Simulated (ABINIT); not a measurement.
A run of ABINIT 10.8.3 (patched build) is set up as follows.

File run.abi:

```
# Datasets: one volume each
ndtset 6
getwfk -1
scalecart1 3*0.9864848297
scalecart2 3*0.9932883884
scalecart3 3*1.0000000000
scalecart4 3*1.0066227096
scalecart5 3*1.0131594038
scalecart6 3*1.0196128224

# Pseudopotentials
pp_dirpath "./"
pseudos "Pa.upf"

# Structure
acell 3*1.0 Angstrom
rprim
    -1.9625000000     1.9625000000     1.6190000000
     1.9625000000    -1.9625000000     1.6190000000
     1.9625000000     1.9625000000    -1.6190000000
ntypat 1
znucl 91
natom 1
typat 1
xred
     0.0000000000     0.0000000000     0.0000000000

# Plane-wave basis
ecut 41.0

# k points
kptopt 1
ngkpt 11 11 11
nshiftk 1
shiftk 0.0 0.0 0.0

# Exchange and correlation
ixc 11

# Bands and occupations
nband 19
occopt 3
tsmear 0.05 eV

# SCF cycle
nstep 100
tolvrs 1.0e-10

# Output
iomode 3
prtwf 1
prtden 0
prteig 0
prtebands 0
```

Potentials or basis: PseudoDojo NC SR PBE v0.4.1 standard with unnamed-code NC actinides.

Launch:

```console
$ abinit run.abi > log 2>&1
```

Estimate the equilibrium volume.

24.73 Å³/atom.

Estimate the pressure derivative of the bulk modulus.

3.5.

Energy against volume, from the lowest point:
```csv
volume (Å³/atom),energy (meV/atom)
23.944,7.52
24.443,0.52
24.942,0.00
25.441,5.41
25.939,16.24
26.438,32.00
```

Caveat: pressures at fixed basis lie under the slope of the energies; the cell was scaled at fixed shape and fractional positions, which overstates the stiffness of a crystal with free parameters, most of all of layers and chains.

Cost: the PBE equation of state behind this needed 21 min of wall time on one thread of Arm Neoverse V1. The host was shared with other jobs, which can slow a run.
